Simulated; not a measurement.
A plane-wave DFT run (scalar-relativistic PAW potentials unless the input names others): input and command.

```yaml
crystal:
  lattice:
    - [3.8925967479, 0.0, 0.0]
    - [0.0, 3.8925967479, 0.0]
    - [0.0, 0.0, 3.8925967479]
  atoms:
    - { symbol: Sr, position: [0.5, 0.5, 0.5] }
    - { symbol: Nb, position: [0.0, 0.0, 0.0] }
    - { symbol: O, position: [0.0, 0.5, 0.0] }
    - { symbol: O, position: [0.0, 0.0, 0.5] }
    - { symbol: O, position: [0.5, 0.0, 0.0] }
  symmetry: { detect: false }
basis:
  ecutwfc: 420
kpoints:
  mp_grid: { grid: [5, 5, 5] }
hamiltonian:
  xc: pbe
scf:
  occupations: { method: gaussian, width: 0.1 }
  mixing: { preconditioner: kerker_dos }
output:
  forces: true
  eigenvalues: true
  stress: true
```

```bash
dft run input.yaml --threads 1 --pin off --max-ram 2560MiB --backend cpu --events-out ev --progress --plain --runs-dir out
```

Abridged log:
```
Basis set: ecut = 420 eV, 1189 PW (Γ), exchange–correlation on 54×54×54 points (8 copies of the dense FFT grid, shifted against one another)
Bands: 26, of which v1, the nominal top of the filled ones, is band 21 counted from 1 (20 counted from 0)
Symmetry: 1 space group operations
k-points: 63 of 125 (time reversal used)
SCF iter   1: F=—  HF=-9804.795324 eV  |F-HF|=—  |Δ(HF+E_count)|=         —  Δρ=2.21e-3  dr2=1.34e-3  ethr=1.77e-3  ⟨swp⟩=6.6  Hψ=8601  notcnv=0
SCF iter   2: F=—  HF=-9804.797245 eV  |F-HF|=—  |Δ(HF+E_count)|=   1.92e-3  Δρ=1.21e-3  dr2=4.16e-4  ethr=3.26e-6  ⟨swp⟩=3.2  Hψ=3710  notcnv=0
SCF iter   3: F=—  HF=-9804.797391 eV  |F-HF|=—  |Δ(HF+E_count)|=   1.46e-4  Δρ=5.60e-4  dr2=1.01e-4  ethr=1.02e-6  ⟨swp⟩=2.0  Hψ=2543  notcnv=0
SCF iter   4: F=—  HF=-9804.797395 eV  |F-HF|=—  |Δ(HF+E_count)|=   4.08e-6  Δρ=1.97e-4  dr2=1.39e-5  ethr=2.47e-7  ⟨swp⟩=2.0  Hψ=2126  notcnv=0
SCF iter   5: F=—  HF=-9804.796224 eV  |F-HF|=—  |Δ(HF+E_count)|=   1.17e-3  Δρ=4.84e-5  dr2=1.07e-6  ethr=3.38e-8  ⟨swp⟩=2.0  Hψ=2876  notcnv=0
SCF iter   6: F=—  HF=-9804.796226 eV  |F-HF|=—  |Δ(HF+E_count)|=   1.35e-6  Δρ=1.47e-5  dr2=1.06e-7  ethr=2.61e-9  ⟨swp⟩=2.0  Hψ=2505  notcnv=0
SCF iter   7: F=-9804.796226 eV  HF=-9804.796226 eV  |F-HF|=2.33e-9  |Δ(HF+E_count)|=   4.61e-8  Δρ=5.49e-6  dr2=1.99e-8  ethr=2.44e-10  ⟨swp⟩=8.2  Hψ=7278  notcnv=0
SCF 1 converged in 7 iterations: F = -9804.796226 eV  dr2 = 1.99e-8
SCF converged after 7 iterations
Free energy (F): -9804.796226 eV
Harris-Foulkes:  -9804.796226 eV  (|F-HF|=2.33e-9)
Internal energy: -9804.782110 eV  (E = F + TS)
E sigma→0 (E₀):  -9804.789168 eV
Entropy (-TS):   -0.014116 eV (-2.823 meV/atom)
Fermi energy:    15.481806 eV
--- Forces (eV/Å), atoms counted from 1 ---
  atom   1  Sr     0.00000002     0.00000001     0.00000001
  atom   2  Nb    -0.00000004    -0.00000001     0.00000002
  atom   3  O     -0.00000001     0.00000000     0.00000001
  atom   4  O      0.00000002    -0.00000001    -0.00000002
  atom   5  O      0.00000000     0.00000000    -0.00000001
--- Stress (GPa, compression-positive) ---
       29.717024       0.000001       0.000001
        0.000001      29.716849       0.000000
        0.000001       0.000000      29.716973
  P = ⅓ Tr σ = 29.7169 GPa (297.169 kbar)
```

Apart from outputs and empty bands, the input differs from a reference run on usual settings in scf.mixing.preconditioner: not typed → "kerker_dos"; kpoints.mp_grid.grid: [10, 10, 10] → [5, 5, 5]; crystal.symmetry: not typed → {"detect": false}. The reference, at the same geometry (not necessarily relaxed), gave pressure 29.31 GPa, largest force 0.000 eV/Å, no gap on the mesh. This run converged in 7 SCF iterations (reference: 8) with an energy at zero smearing 15.49 meV/atom above the reference's, pressure 29.72 GPa, largest force 0.000 eV/Å, no gap on the mesh. Its k mesh is looser than usual, and the result moved.

The run took 7.7 s on 1 thread of Arm Neoverse V2, with other jobs on the host, peak memory 0.36 GiB.